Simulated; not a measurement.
Crystal: IrO2.

```xyz
12
Lattice="4.9034 0.0000 0.0000 0.0000 4.9034 0.0000 0.0000 0.0000 4.9034" Properties=species:S:1:pos:R:3 pbc="T T T"
Ir    0.0000    0.0000    0.0000
Ir    0.0000    2.4517    2.4517
Ir    2.4517    0.0000    2.4517
Ir    2.4517    2.4517    0.0000
O     1.7155    1.7155    1.7155
O     3.1879    4.1672    0.7362
O     0.7362    3.1879    4.1672
O     4.1672    0.7362    3.1879
O     3.1879    3.1879    3.1879
O     1.7155    0.7362    4.1672
O     4.1672    1.7155    0.7362
O     0.7362    4.1672    1.7155
```

Measurements of this composition are mostly on another form, of space group No. 136.

Base run:

```yaml
Program: an electronic-structure code
Functional: PBEsol
Potentials_or_basis: built-in PAW
Cutoff: "420 eV (not typed: the program's choice for these potentials)"
k_mesh: 5 × 5 × 5
Occupations: fermi-dirac, width 0.05 eV
Spin: no spin polarisation
```

Its results: band gap on the k mesh none (metal or under the smearing width); pressure -8.0 GPa; largest force 0.074 eV/Å.

Task: The run is repeated on the same cell with these changes: functional from PBEsol to PBE. What comes out?

Result: Band gap on the k mesh none (metal or under the smearing width); pressure 2.9 GPa; largest force 0.030 eV/Å.

PBE binds less tightly than PBEsol, so the same cell stands under more pressure.

Caveats: the PAW data sets come from PBE, with cores solved anew for the run's functional, which leaves a small shift of forces and pressure (some runs).

Wall times with 12 atoms in the input: PBEsol single point, 1.9 s; PBE single point, 2.4 s. They ran on 4 threads of Arm Neoverse V1. Launch command: `dft run input.yaml --threads 4 --pin off --max-ram 11264MiB --backend cpu --events-out ev --progress --plain --runs-dir out`. Each time covers all that its run computed. The hosts were shared with other jobs. The program was a development build.
